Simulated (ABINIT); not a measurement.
IrRu:

```
Ir Ru
1.0
     2.72491    0.00000    0.00000
    -1.36246    2.35984    0.00000
     0.00000    0.00000    4.33070
Ir Ru
1 1
Direct
  0.00000 0.00000 0.50000
  0.66667 0.33333 0.00000
```

The cell comes from a database or a generator and needn't be the stable form of this composition.

```yaml
Program: ABINIT 10.8.3 (patched build)
Task: relaxation of cell and atoms
Functional: LDA
Potentials_or_basis: PseudoDojo NC SR LDA v0.4.1 standard
Cutoff: 1197 eV
k_mesh: 8 × 8 × 4
Occupations: fermi-dirac, width 0.05 eV
Spin: no spin polarisation
```

At the start: pressure -11.6 GPa; volume 13.92 Å³/atom.

**Question.** How do energy, volume and symmetry change on relaxing?

**Answer.** Over 5 steps the energy falls by 16.6 meV/atom and the volume is 13.48 Å³/atom (-3.2 %); space group P-6m2 (No. 187, to 0.05 Å).

Step by step:
```
step  energy change (eV)  largest force (eV/Å)  pressure (GPa)  volume (Å³)
   1              0.0000                0.0000          -11.58        27.85
   2             -0.0328                0.0000            1.27        26.87
   3             -0.0333                0.0000           -0.06        26.96
   4             -0.0333                0.0000           -0.05        26.96
   5             -0.0333                0.0000            0.00        26.96
```

Final structure:
```cif
data_structure
_symmetry_space_group_name_H-M 'P 1'
_symmetry_Int_Tables_number 1
_cell_length_a 2.6933
_cell_length_b 2.6933
_cell_length_c 4.2914
_cell_angle_alpha 90.000
_cell_angle_beta 90.000
_cell_angle_gamma 120.000
_cell_volume 26.96
loop_
_atom_site_label
_atom_site_type_symbol
_atom_site_fract_x
_atom_site_fract_y
_atom_site_fract_z
_atom_site_occupancy
Ir1 Ir 0.00000 0.00000 0.50000 1
Ru1 Ru 0.66667 0.33333 0.00000 1
```

Caveat: the k mesh is coarse (spacing up to 0.36 Å⁻¹), so the values aren't converged.

The LDA cell relaxation behind this (2 atoms in its input) took 93 s of wall time on 4 MPI ranks of Arm Neoverse V2. Launch command: `mpirun --bind-to none -np 4 abinit run.abi > log 2>&1`. The host was shared with other jobs, which can slow a run.
